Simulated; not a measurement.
The calculation used DFT r2SCAN, scalar-relativistic, plane waves, PAW. All cells share a 500 eV cutoff and Γ-centred k meshes spaced at most 0.3 Å⁻¹ (0.19 for metals, 2π included).

These are static lattice energies at zero pressure. Only the structures computed here compete, so a lower one can exist. For metals, differences of a few meV/atom aren't resolved. No run is spin-polarised.

6 distinct structures were compared, and only named types are asked about.

Problem. Which is lower for ZrS₃, the Ni3Sn (D0_19) or the Cu3Au (L1_2) structure, and by how much?

Solution. The Ni3Sn (D0_19) structure, by 315 meV/atom. It takes 17.2 Å³/atom against 17.2.

Problem. Which is lower for ZrS₃, the ReO3 or the A15 structure, and by how much?

Solution. The A15 structure, by 278 meV/atom. It takes 16.3 Å³/atom against 31.1.

Problem. Which is lower for ZrS₃, the Cu3Au (L1_2) or the ReO3 structure, and by how much?

Solution. The ReO3 structure, by 462 meV/atom. It takes 31.1 Å³/atom against 17.2.

Time and hardware: 9 of the runs behind this (r2SCAN cell relaxation; inputs of 3 to 32 atoms) needed 43 s to 7.3 min of wall time each (median 2.5 min), on 1 to 2 threads of Arm Neoverse V1 or Arm Neoverse V2 (where recorded). Some hosts were shared, and the program was a development build.
